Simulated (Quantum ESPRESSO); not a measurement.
The system is In2Pt (Damiaoite).

```
Pt In
1.0
     0.00000    3.18200    3.18200
     3.18200    0.00000    3.18200
     3.18200    3.18200    0.00000
Pt In
1 2
Direct
  0.00000 0.00000 0.00000
  0.75000 0.75000 0.75000
  0.25000 0.25000 0.25000
```

Program: Quantum ESPRESSO 7.5. Alike in all runs: task band structure; no spin polarisation; cell as given; smearing fermi-dirac 0.05 eV.

**Question.** Order these runs on this cell by their pressure, lowest first.
A. level LDA; potentials or basis PseudoDojo 0.4.1 SR LDA standard; k mesh 7 × 7 × 7; cutoff (eV) 1034; SCF threshold 6e-10 Ry; form of the LDA correlation PW92
B. level PBE; potentials or basis PseudoDojo 0.4.1 SR PBE standard; k mesh 7 × 7 × 7; cutoff (eV) 1143; SCF threshold 6e-10 Ry
C. level r2SCAN; potentials or basis SG15 PBE 1.2; k mesh 5 × 5 × 5; cutoff (eV) 952; symmetry off; SCF threshold 1e-08 Ry

**Answer.** A (-2.9 GPa), C (1.0 GPa), B (5.7 GPa).

Caveats: the potentials were made for another functional, which shifts forces and pressure (some runs).

Wall-clock times with 3 atoms in the input: LDA band structure, 4 min; PBE band structure, 5.3 min; r2SCAN band structure, 17 min. They ran on one thread of Arm Neoverse V1. The times give a sense of scale, and aren't a controlled comparison. The hosts were shared with other jobs.
